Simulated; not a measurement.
# YAgW₂O₈ — quadrupolar parameters

The cell is a computed structure from the Materials Project (it need not be an observed phase), atoms as given.

```cif
data_YAgW2O8
_symmetry_space_group_name_H-M 'C2/m'
_symmetry_Int_Tables_number 12
_cell_length_a 10.0954
_cell_length_b 10.8415
_cell_length_c 7.3298
_cell_angle_alpha 90.000
_cell_angle_beta 127.089
_cell_angle_gamma 90.000
loop_
_atom_site_label
_atom_site_type_symbol
_atom_site_symmetry_multiplicity
_atom_site_Wyckoff_symbol
_atom_site_fract_x
_atom_site_fract_y
_atom_site_fract_z
Y Y 4 g 0.5000 0.1987 0.0000
Ag Ag 4 i 0.6831 0.0000 0.5174
W5 W 4 i 0.2115 0.0000 0.9688
W7 W 4 h 0.5000 0.3355 0.5000
O9 O 8 j 0.2274 0.1254 0.7567
O13 O 8 j 0.4520 0.2332 0.6481
O17 O 8 j 0.8287 0.8699 0.9133
O21 O 4 i 0.9782 0.0000 0.6583
O23 O 4 i 0.5560 0.0000 0.8641
```

One atom of each set is listed; the run and its k-mesh use a cell of 24 atoms with edges of 7.41, 7.41, 7.33 Å.

Computed with an electronic-structure code: DFT, r2SCAN, plane waves and PAW, scalar-relativistic, 500 eV cutoff, Γ-centred 3×3×4 k-points, Fermi–Dirac smearing 0.02 eV.

V_zz is the principal component of the electric field gradient with the largest magnitude, η = (V_xx − V_yy)/V_zz and C_Q = eQV_zz/h.

O-17: I = 5/2, Q = -25.58 mb. Nuclear quadrupole moments: year-2017 set (Pyykkö).

(1) Which values are expected at the nuclei?

## Answers

(1) 

| site | atoms | first shell | V_zz (10²¹ V/m²) | η | C_Q (MHz) |
| --- | --- | --- | --- | --- | --- |
| Y | 2 | 8 O at 2.34–2.58 Å | -4.46 | 0.24 | – |
| Ag | 2 | 8 O at 2.35–2.98 Å | -7.22 | 0.39 | – |
| W5 | 2 | 6 O at 1.82–2.14 Å | 19.89 | 0.21 | – |
| W7 | 2 | 6 O at 1.81–2.21 Å | 15.66 | 0.50 | – |
| O9 | 4 | 2 W at 1.94–2.14 Å, 1 Y at 2.34 Å; also 1 Ag at 2.98 Å | -3.90 | 0.56 | 2.41 |
| O13 | 4 | 1 W at 1.81 Å, 1 Y at 2.35 Å, angle 143°; also 1 Ag at 2.78 Å | -1.16 | 0.28 | 0.715 |
| O17 | 4 | 1 W at 1.82 Å, 1 Y at 2.35 Å, angle 145°; also 1 Ag at 2.73 Å | 2.03 | 0.87 | -1.25 |
| O21 | 2 | 3 W at 2.06–2.21 Å, 1 Ag at 2.50 Å | -2.93 | 0.62 | 1.81 |
| O23 | 2 | 1 W at 1.88 Å, 1 Ag at 2.35 Å; also 2 Y at 2.58 Å | 3.61 | 0.52 | -2.23 |

At O23 V_zz runs parallel to the line that joins its two neighbours (within 5°).

Y, Ag, W have no stable isotope with a ground-state quadrupole moment in the table, so no C_Q is given.

At this cell the r2SCAN pressure is -11 GPa, so with r2SCAN the cell would shrink if it were relaxed. The entry's cell may itself be off. The largest force is 1.6 eV/Å, so the atoms aren't at the calculated equilibrium and relaxing them would move these values. Without spin–orbit coupling the gradients at and beside W can be off by some per cent, at some sites by more.

Hardware: 1 thread of Arm Neoverse V1 (aarch64; 8 cores open to the job, memory cap 2.5 GiB, no GPU), a shared host with a load of 0.6 a core. Wall time 2.2 min, CPU time 2.3 min, peak memory 1.7 GiB.
